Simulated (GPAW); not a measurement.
Input of a GPAW 26.7.0 run:

The input run.py:

```python
from ase import Atoms
from ase.filters import FrechetCellFilter
from ase.io import write
from ase.optimize import BFGS
from ase.units import GPa
from gpaw import GPAW, PW

atoms = Atoms(['Ta'],
              cell=[[-1.65128, 1.65128, 1.65128],
                    [1.65128, -1.65128, 1.65128],
                    [1.65128, 1.65128, -1.65128]],
              scaled_positions=[[0.0, 0.0, 0.0]],
              pbc=True)

calc = GPAW(mode=PW(600),
            xc='PBE',
            kpts={'size': (11, 11, 11), 'gamma': True},
            occupations={'name': 'fermi-dirac', 'width': 0.05},
            nbands=15,
            convergence={'density': 1e-05, 'forces': 0.0001},
            maxiter=150,
            txt='gpaw.txt')
atoms.calc = calc
opt = BFGS(FrechetCellFilter(atoms, scalar_pressure=5 * GPa), trajectory='relax.traj', logfile='-')
done = opt.run(fmax=0.02, steps=60)
calc.write('gs.gpw')
write('result.traj', atoms)
print('Converged:', done)
print('Cell:', atoms.cell.cellpar().round(4))
print('Volume:', round(atoms.get_volume(), 4))
print(atoms.get_scaled_positions().round(5))
```

Potentials or basis: GPAW PAW data sets (gpaw-data 1.2.1), pw.

Launch:

```sh
$ OMP_NUM_THREADS=1 python run.py
```

Question: What does it give for the relaxed cell?

Answer: a = 2.850 Å, b = 2.850 Å, c = 2.850 Å, α = 109.47°, β = 109.47°, γ = 109.47°.

Question: Predict the band gap on the k mesh.

Answer: None (metal or under the smearing width).

Question: Predict the relaxed volume.

Answer: 17.82 Å³/atom.

Final structure:
```yaml
crystal:
  lattice:
    - [-1.64559, 1.64559, 1.64559]
    - [1.64559, -1.64559, 1.64559]
    - [1.64559, 1.64559, -1.64559]
  atoms:
    - { symbol: Ta, position: [0.00000, 0.00000, 0.00000] }
```

Caveat: the real-space grid changes only in steps as the cell moves. Spin-orbit coupling is left out, which matters for the levels of Ta.

Time and hardware: the PBE cell relaxation behind this took 18 s (wall time) on one thread of Intel Xeon Platinum 8488C (Sapphire Rapids). The host was shared, so the time is rough.
